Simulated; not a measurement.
# CoH: spin spirals, part 2 of 2

Is the ferromagnetic state of CoH stable against spirals with wavevectors from Γ to K? Methods of the runs shown: LAPW and crystal datasets. Companion runs by PAW are cited.

DFT PBE; a Materials Project cell. «Crystal datasets» are all-electron PAW datasets made for this crystal.

## Step 5: Exchange couplings and spin waves by the force theorem, crystal datasets

input.yaml reads:

```yaml
crystal:
  lattice:
    - [0.0, 1.84296171, 1.84296171]
    - [1.84296171, 0.0, 1.84296171]
    - [1.84296171, 1.84296171, 0.0]
  atoms:
    - { symbol: Co, position: [0.0, 0.0, 0.0], spin: 1.2 }
    - { symbol: H, position: [0.5, 0.5, 0.5] }
magnetization:
  spin_polarized: true
kpoints:
  mp_grid: { grid: [16, 16, 16] }
  band_path:
    path:
      - [0.0, 0.0, 0.0]
      - [0.5, 0.0, 0.5]
      - [0.625, 0.25, 0.625]
      - [0.375, 0.375, 0.75]
      - [0.0, 0.0, 0.0]
      - [0.5, 0.5, 0.5]
      - [0.5, 0.25, 0.75]
      - [0.5, 0.0, 0.5]
    npoints: 8
scf:
  occupations: { method: fermi_dirac, width: 0.05 }
  lower_state_search: "off"
hamiltonian:
  xc: pbe
  pseudopotentials: { kind: all_electron, datasets: crystal }
output:
  eigenvalues: false
  eigenstates:
    nscf_kmesh: { grid: [16, 16, 16] }
    top_band: c17
    exchange_couplings: { magnetic: [{ species: Co }] }
```

Run with:

```console
dft run input.yaml --threads 2 --pin off --max-ram 5120MiB --backend cpu --events-out ev --progress --plain --runs-dir out
```

Standard output:

```text
settings of this run that can trade accuracy for cost: output.eigenvalues: false. Do not mix this run's numbers with those of runs without the same settings; the input reference describes each key
hamiltonian.pseudopotentials.datasets: crystal makes datasets for this crystal and solves the spheres of its atoms anew in each pass: cutoff 430.0 eV, the density's 1720.0 eV; for an error of 0.50 meV an atom under PBE, 1.0 meV for the cell; an energy difference from a run of another recipe may be off by several times the error for the cell, under r2SCAN by more, where some 0.1 meV an atom stays at smaller errors; in a run that uses the all-electron wave functions in the spheres, carries its plane waves along with the cell (elastic.basis: deformed) or is on a recipe of such a run or, without exact exchange, of a hybrid, they include no finite-basis correction of the energy (for plane waves above the cutoff): energies differ from those of runs with it by up to 1.1 meV an atom at a dataset_error of 0.2 meV (4 under r2SCAN), and by more at a larger error or with an open f shell (one dataset_recipe, of a run without it, keeps both alike, but for a hybrid, which always has it); H in spheres of 0.651 Å, 1 of its electrons in bands; Co in spheres of 1.185 Å, 17 of its electrons in bands
Engine: dft
Pseudopotentials: kind: all_electron
Pseudopotential: Co, paw, valence charge 17, recommended cutoff 430 eV (normal), Koelling and Harmon's equation, gaussian nucleus
Pseudopotential: H, paw, valence charge 1, recommended cutoff 430 eV (normal), Koelling and Harmon's equation, gaussian nucleus
Functional definition: PBE
  parameter kappa = 0.804
  parameter beta = 0.06672455060314922
  exchange = pbe_x(kappa = kappa, mu = beta*pi^2/3)
  correlation = pbe_c(beta = beta)
Crystal: 2 atoms, lattice volume = 12.519 Å³
Basis set: ecut = 430 eV, 259 PW (Γ), exchange–correlation on 36×36×36 points (8 copies of the dense FFT grid, shifted against one another)
Bands: 14, of which v1, the nominal top of the filled ones, is band 9 counted from 1 (8 counted from 0)
Symmetry: 48 space group operations
Space group: Fm-3m (ITA 225), of the structure as read, at distance tolerance 2.3e-5 Å
Magnetic group: BNS 225.116 (UNI 1618), of the structure as read, at distance tolerance 2.3e-5 Å
k-points: 145 of 4096
Non-local potential: Co, projectors of the file, l = 0: 2, l = 1: 2, l = 2: 2
Non-local potential: H, projectors of the file, l = 0: 1, l = 1: 1
PAW form: soft (Blöchl's): semilocal exchange-correlation on the pseudo side does not see the compensation charge
PAW one-centre angular grid: Co, 590 points (default); XC on its mesh's 1883 points in the sphere
PAW one-centre angular grid: H, 110 points (default); XC on its mesh's 2017 points in the sphere
Initial density: superposition of atomic densities (chi_scale 0.1, normalization cell)
Starting moments: Σ|m| = 1.2 μB on 1 of 2 sites
Initial wavefunctions: pseudopotential atomic-orbital guess
Functional: x = pbe(κ = 0.804, μ = 0.2195149727645171), c = pbe(β = 0.06672455060314922)
iter 1 solved again at ethr=3.02e-2 eV; its pass at ethr=1.00e-1 eV (dr2=5.44e0 eV) is discarded
SCF iter   1: F=—  HF=-37934.698442 eV  |F-HF|=—  |Δ(HF+E_count)|=         —  Δρ=1.29e-1 (↑1.00e-1 ↓1.29e-1)  dr2=5.51e0  dr2_m=2.58e-2  M=1.181 μB ∫|m|=1.230 μB  β_m=1.00  ethr=3.02e-2  ⟨swp⟩=2.0  Hψ=21444  notcnv=0
preconditioner: auto → none  [metal: Δε(μ)=0.004 eV  Ē_g=13.196 eV  σ=0.050 eV  W_gap=0.02  n_scr=0 (ndim 8)  ℏωp=33.2 eV  f_vac=0.000  D(μ)=1.41/eV (n_scr^D=14)]
iter 2 solved again at ethr=8.53e-4 eV; its pass at ethr=3.02e-2 eV (dr2=1.54e-1 eV) is discarded
SCF iter   2: F=—  HF=-37933.575565 eV  |F-HF|=—  |Δ(HF+E_count)|=    1.12e0  Δρ=2.51e-2 (↑2.51e-2 ↓2.22e-2)  dr2=1.55e-1  dr2_m=6.99e-4  M=1.135 μB ∫|m|=1.226 μB  β_m=0.30  ethr=8.53e-4  ⟨swp⟩=2.2  Hψ=17264  notcnv=0  defer=8
SCF iter   3: F=—  HF=-37933.405048 eV  |F-HF|=—  |Δ(HF+E_count)|=   1.71e-1  Δρ=1.85e-2 (↑1.16e-2 ↓1.85e-2)  dr2=1.07e-1  dr2_m=1.90e-3  M=1.157 μB ∫|m|=1.261 μB  β_m=1.00  ethr=8.53e-4  ⟨swp⟩=3.0  Hψ=9958  notcnv=0  defer=2
SCF iter   4: F=—  HF=-37933.375308 eV  |F-HF|=—  |Δ(HF+E_count)|=   2.97e-2  Δρ=3.11e-3 (↑3.11e-3 ↓2.86e-3)  dr2=2.70e-3  dr2_m=4.37e-5  M=1.148 μB ∫|m|=1.264 μB  β_m=1.00  ethr=5.96e-4  ⟨swp⟩=2.6  Hψ=8334  notcnv=0  defer=3
SCF iter   5: F=—  HF=-37933.383790 eV  |F-HF|=—  |Δ(HF+E_count)|=   8.48e-3  Δρ=1.61e-3 (↑1.61e-3 ↓9.16e-4)  dr2=7.99e-5  dr2_m=1.55e-4  M=1.154 μB ∫|m|=1.275 μB  β_m=1.00  ethr=1.50e-5  ⟨swp⟩=2.1  Hψ=9214  notcnv=0  defer=4
SCF iter   6: F=—  HF=-37933.387070 eV  |F-HF|=—  |Δ(HF+E_count)|=   3.28e-3  Δρ=1.04e-3 (↑1.04e-3 ↓7.51e-4)  dr2=3.34e-5  dr2_m=7.65e-5  M=1.158 μB ∫|m|=1.282 μB  β_m=1.00  ethr=4.44e-7  ⟨swp⟩=3.0  Hψ=8565  notcnv=0  defer=3
SCF iter   7: F=—  HF=-37933.389377 eV  |F-HF|=—  |Δ(HF+E_count)|=   2.31e-3  Δρ=6.69e-4 (↑5.59e-4 ↓6.69e-4)  dr2=3.48e-6  dr2_m=4.21e-5  M=1.162 μB ∫|m|=1.288 μB  β_m=0.30  ethr=1.86e-7  ⟨swp⟩=3.0  Hψ=8744  notcnv=0  defer=1
Mixer restart at iter 7: flushing history
spin-set hold released at iteration 7 (site moments contracting): the magnetisation degrees of freedom join the quasi-Newton model from the next iteration; the mixer history was flushed
SCF iter   8: F=—  HF=-37933.391360 eV  |F-HF|=—  |Δ(HF+E_count)|=   1.98e-3  Δρ=9.46e-4 (↑8.20e-4 ↓9.46e-4)  dr2=1.97e-6  dr2_m=8.82e-5  M=1.164 μB ∫|m|=1.292 μB  β_m=0.65  ethr=1.93e-8  ⟨swp⟩=3.1  Hψ=9572  notcnv=0
SCF iter   9: F=—  HF=-37933.393647 eV  |F-HF|=—  |Δ(HF+E_count)|=   2.29e-3  Δρ=9.38e-4 (↑8.11e-4 ↓9.38e-4)  dr2=2.51e-6  dr2_m=8.57e-5  M=1.174 μB ∫|m|=1.307 μB  β_m=0.82  ethr=1.10e-8  ⟨swp⟩=4.0  Hψ=11172  notcnv=0
SCF iter  10: F=—  HF=-37933.393705 eV  |F-HF|=—  |Δ(HF+E_count)|=   5.82e-5  Δρ=2.46e-4 (↑2.46e-4 ↓1.21e-4)  dr2=1.24e-5  dr2_m=5.14e-7  M=1.176 μB ∫|m|=1.311 μB  β_m=0.77  ethr=1.10e-8  ⟨swp⟩=3.3  Hψ=11654  notcnv=0
SCF iter  11: F=—  HF=-37933.393725 eV  |F-HF|=—  |Δ(HF+E_count)|=   2.05e-5  Δρ=5.02e-4 (↑3.65e-4 ↓5.02e-4)  dr2=7.25e-5  dr2_m=6.05e-7  M=1.177 μB ∫|m|=1.312 μB  β_m=0.51  ethr=1.10e-8  ⟨swp⟩=3.8  Hψ=9924  notcnv=0  recentre
SCF iter  12: F=—  HF=-37933.393701 eV  |F-HF|=—  |Δ(HF+E_count)|=   2.46e-5  Δρ=1.03e-5 (↑1.03e-5 ↓7.14e-6)  dr2=4.70e-9  dr2_m=5.98e-9  M=1.176 μB ∫|m|=1.312 μB  β_m=0.75  ethr=1.10e-8  ⟨swp⟩=3.3  Hψ=9621  notcnv=0
SCF iter  13: F=-37933.393701 eV  HF=-37933.393701 eV  |F-HF|=1.38e-9  |Δ(HF+E_count)|=   5.89e-8  Δρ=3.55e-6 (↑3.28e-6 ↓3.55e-6)  dr2=9.84e-11  dr2_m=1.22e-9  M=1.176 μB ∫|m|=1.312 μB  ethr=2.61e-11  ⟨swp⟩=3.0  Hψ=9524  notcnv=0
SCF 1 converged in 13 iterations: F = -37933.393701 eV  dr2 = 9.84e-11
NSCF: frozen V_eff on 57 k-points
NSCF: frozen V_eff on 145 k-points
Exchange couplings: 0 of 2 parts done
Exchange couplings: 1 of 2 parts done
Exchange couplings: 0 of 6 parts done
Exchange couplings: 1 of 6 parts done
Exchange couplings: 2 of 6 parts done
Exchange couplings: 3 of 6 parts done
Exchange couplings: 4 of 6 parts done
Exchange couplings: 5 of 6 parts done
SCF converged after 13 iterations
Magnetization: 1.1764 μB (9.5882 up, 8.4118 down)
Absolute magnetization: 1.3118 μB (∫|ρ↑−ρ↓|)
Spin contamination: -0.0621 ħ² per cell (⟨S²⟩ above its minimum at these occupations)
Per-site moments (μB) at R_I (Å): [(1.1687666977033613, 0.760221705375), (-0.021591874499602724, 0.760221705375)]
Free energy (F): -37933.393701 eV
Harris-Foulkes:  -37933.393701 eV  (|F-HF|=1.38e-9)
Internal energy: -37933.384114 eV  (E = F + TS)
E sigma→0 (E₀):  -37933.388907 eV
Entropy (-TS):   -0.009587 eV (-4.793 meV/atom)
Past the cutoff: waves up to 1.5 times it would add -0.000087 eV an atom, which no energy here includes
By the cutoff:   a pressure is off by up to 0.017 GPa (6 times that energy over an atom's volume, and 0.004 GPa: a bound that held against runs at twice the plane waves)
Past the cutoffs: a stress includes 0.0014 GPa for waves and charges beyond them
In the spheres:  the bands' charges fall short by 4.2e-7 e at most (sound up to 1e-3)
Fermi energy:    18.147779 eV
--- Per-component energies (eV) ---
  The terms above E_closure are by the made datasets' own strengths, without shells solved beside the bands.
--- Band table (eV; the first three rows and the last of 290) ---
  k-point 0 ↑: bands = ["-77.7035", "-40.8832", "-40.8832", "-40.8832", "5.5618", "15.4395", "15.4395", "15.4395", "16.5491", "16.5491", "32.8584", "38.5950"]
  k-point 1 ↑: bands = ["-77.7023", "-40.8912", "-40.8843", "-40.8843", "5.6924", "15.3951", "15.4721", "15.4721", "16.5287", "16.5287", "32.1549", "37.9825"]
  k-point 2 ↑: bands = ["-77.6990", "-40.9139", "-40.8874", "-40.8874", "6.0793", "15.2655", "15.5517", "15.5517", "16.4872", "16.4872", "30.5167", "36.5309"]
  k-point 144 ↓: bands = ["-76.1592", "-39.5602", "-39.5602", "-39.5002", "10.9628", "15.6097", "15.6097", "17.3217", "18.9251", "22.1264", "24.0358", "24.0358"]
settings of this run that can trade accuracy for cost: output.eigenvalues: false. Do not mix this run's numbers with those of runs without the same settings; the input reference describes each key
```

Run time: 2 min. Hardware: 2 threads of Arm Neoverse V1, shared host; peak memory 0.7 GiB.

exchange_couplings.tsv, first 14 rows:

```tsv
# site	partner	cell_1	cell_2	cell_3	displacement_x_ang	displacement_y_ang	displacement_z_ang	distance_ang	coupling_mev
# nscf_kmesh_grid = 16 16 16
# n_bands = 26
# mesh_fermi_ev = 1.814777942632791e1
# occupation_method = fermi_dirac
# smearing_width_ev = 5e-2
# xc_rung = gga
# moments = constrained
# kernel_scale = 9.967909252709657e-1
# constrained_moments_mub = 1.1789711450473004e0
# turning_moments_mub = 1.1782440384434993e0
# field_residual = 1.231336625905299e-2
# moved_by_upper_bands = 1.7898489970091607e-3
# mean_field_moved_by_upper_bands = 1.0742977447531698e-3
# mean_field_temperature_k = 1.105124068160018e3
# mean_field_q_frac = 0e0 0e0 0e0
0	0	-1	0	0	0e0	-1.8429617100000009e0	-1.8429617100000009e0	2.6063414452163123e0	1.288940586993187e1
0	0	-1	0	1	1.84296171e0	0e0	-1.8429617100000009e0	2.6063414452163114e0	1.288940586993186e1
0	0	-1	1	0	1.84296171e0	-1.8429617100000009e0	0e0	2.6063414452163114e0	1.2889405869931858e1
0	0	0	-1	0	-1.8429617100000009e0	0e0	-1.8429617100000009e0	2.6063414452163123e0	1.2889405869931869e1
0	0	0	-1	1	0e0	1.84296171e0	-1.8429617100000009e0	2.6063414452163114e0	1.2889405869931862e1
0	0	0	0	-1	-1.8429617100000009e0	-1.8429617100000009e0	0e0	2.6063414452163123e0	1.2889405869931872e1
0	0	0	0	1	1.84296171e0	1.84296171e0	0e0	2.606341445216311e0	1.2889405869931872e1
0	0	0	1	-1	0e0	-1.8429617100000009e0	1.84296171e0	2.6063414452163114e0	1.2889405869931858e1
0	0	0	1	0	1.84296171e0	0e0	1.84296171e0	2.606341445216311e0	1.2889405869931867e1
0	0	1	-1	0	-1.8429617100000009e0	1.84296171e0	0e0	2.6063414452163114e0	1.288940586993186e1
0	0	1	0	-1	-1.8429617100000009e0	0e0	1.84296171e0	2.6063414452163114e0	1.2889405869931862e1
0	0	1	0	0	0e0	1.84296171e0	1.84296171e0	2.606341445216311e0	1.2889405869931869e1
0	0	-1	-1	1	0e0	0e0	-3.6859234200000017e0	3.6859234200000017e0	-2.9642026027761457e0
0	0	-1	1	-1	0e0	-3.6859234200000017e0	0e0	3.6859234200000017e0	-2.9642026027761457e0
```

magnons.tsv, first 8 rows:

```tsv
# q_1	q_2	q_3	n_points	least_cost_mev	mode	energy_mev	sense
# nscf_kmesh_grid = 16 16 16
# whole_turn_by_bands_mev = 7.634043972042826e0
# magnetic_atoms = 0
# least_rotation_mev = 5.876249750389584e0
# least_rotation_q_frac = 0e0 0e0 6.25e-2
# least_rotation_pattern = 1e0 0e0
0e0	0e0	0e0	1	0e0	1	0e0	1
0e0	0e0	6.25e-2	8	5.876249750389584e0	1	1.9949177109870416e1	1
0e0	0e0	1.25e-1	8	2.113173933073467e1	1	7.173977084968041e1	1
0e0	0e0	1.875e-1	8	4.2988159466890494e1	1	1.4593974784266027e2	1
0e0	0e0	2.5e-1	8	6.3521759318884904e1	1	2.1564890547733836e2	1
0e0	0e0	3.125e-1	8	8.815473725410422e1	1	2.9927496979508464e2	1
0e0	0e0	3.75e-1	8	1.0965765845119823e2	1	3.722748594461288e2	1
0e0	0e0	4.375e-1	8	1.2479753254524658e2	1	4.2367295220133985e2	1
```

Read from it: total moment 1.18 μB; site moments Co1 1.17, H2 -0.02 μB.

## Step 6: All runs together

The PAW rows are taken from companion runs at the same settings.

Free energies are per magnetic atom (1 in the cell), from each method's spiral at q = 0. Moments are those in the frame that turns with the spiral.

```
                                    run  method  energy from the method's reference (meV/magnetic atom)  total moment (μB)  largest site moment (μB)  cycles     time
    0 of Γ–K, q = (0.000, 0.000, 0.000)    LAPW                                                     0.0               1.18                      1.23      10     58 s
0.167 of Γ–K, q = (0.062, 0.062, 0.125)    LAPW                                                    15.4               1.16                      1.22      12  5.1 min
  0.5 of Γ–K, q = (0.188, 0.188, 0.375)    LAPW                                                    89.2               0.96                      1.05      13  5.7 min
    0 of Γ–K, q = (0.000, 0.000, 0.000)     PAW                                                     0.0               1.18                      1.17      13     11 s
0.167 of Γ–K, q = (0.062, 0.062, 0.125)     PAW                                                    15.3               1.16                      1.15      14     46 s
0.333 of Γ–K, q = (0.125, 0.125, 0.250)     PAW                                                    49.6               1.08                      1.08      14     50 s
  0.5 of Γ–K, q = (0.188, 0.188, 0.375)     PAW                                                    88.8               0.96                      0.97      16     61 s
0.667 of Γ–K, q = (0.250, 0.250, 0.500)     PAW                                                   124.5               0.73                      0.75      18     69 s
0.833 of Γ–K, q = (0.312, 0.312, 0.625)     PAW                                                   139.5               0.33                      0.34      24     97 s
    1 of Γ–K, q = (0.375, 0.375, 0.750)     PAW                                                   139.3               0.29                      0.30      24     95 s
```

## Step 7: Summary of results

This closing draws on all 2 parts.

```
                        quantity               value
lowest of the spirals run (LAPW)  0 of Γ–K, +0.0 meV
     energy at 0.5 of Γ–K (LAPW)           +89.2 meV
 lowest of the spirals run (PAW)  0 of Γ–K, +0.0 meV
        energy at 1 of Γ–K (PAW)          +139.3 meV
```

What this shows: By LAPW the energy rises from q = 0 on, to +89.2 meV a magnetic atom at 0.5 of the way: along this line the ferromagnet is stable. The moment changes from 1.23 to 1.05 μB on the way, so a model of rigid moments is poor here. Other magnetic orders may lie lower; this is the state that the run reached. The k mesh (16×16×16) wasn't tested for convergence.
